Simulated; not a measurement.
SrY2S4 — Sr-87 nuclear quadrupole resonance

Cell: a Materials Project structure (computed, not necessarily an observed phase).

```cif
data_SrY2S4
_symmetry_space_group_name_H-M 'I-42d'
_symmetry_Int_Tables_number 122
_cell_length_a 8.5481
_cell_length_b 8.5481
_cell_length_c 8.5261
_cell_angle_alpha 90.000
_cell_angle_beta 90.000
_cell_angle_gamma 90.000
loop_
_atom_site_label
_atom_site_type_symbol
_atom_site_symmetry_multiplicity
_atom_site_Wyckoff_symbol
_atom_site_fract_x
_atom_site_fract_y
_atom_site_fract_z
Sr Sr 4 b 0.5000 0.0000 0.2500
Y Y 8 d 0.1202 0.2500 0.1250
S S 16 e 0.0725 0.1735 0.8156
```

One atom of each set is listed; the run and its k-mesh use a cell of 14 atoms with edges of 7.40, 7.40, 7.40 Å.

The numbers come from a DFT calculation (PBE, plane waves and PAW, scalar-relativistic, 420 eV cutoff, Γ-centred 5×5×5 k-points, Fermi–Dirac smearing 0.02 eV).

Sr-87: I = 9/2, Q = 305.0 mb (year-2017 value). Static lattice, zero field.

Q: At which frequencies do the Sr-87 NQR lines lie?

A: For I = 9/2 and η = 0 the lines are |C_Q|/24 times 1, 2, 3 and 4; η shifts the lowest up most.

| site | atoms | V_zz (10²¹ V/m²) | C_Q (MHz) | η | line frequencies (MHz) |
| --- | --- | --- | --- | --- | --- |
| Sr | 2 | 3.25 | 24.0 | 0.00 | 0.999, 2.00, 3.00, 3.99 |

An axis of threefold or higher order runs through Sr, so V_zz lies along it and η is zero.

Without spin–orbit coupling (the program notes it for Sr) the gradients can shift by some per cent, and by up to a factor of two, as the program warns.

Hardware: 1 thread of Intel Xeon Platinum 8259CL CPU @ 2.50GHz (Skylake/Cascade Lake) (x86_64; 36 cores open to the job, memory cap 2.5 GiB, no GPU), a shared host with a load of 0.6 a core. Wall time 52 s, CPU time 51 s, peak memory 0.79 GiB.
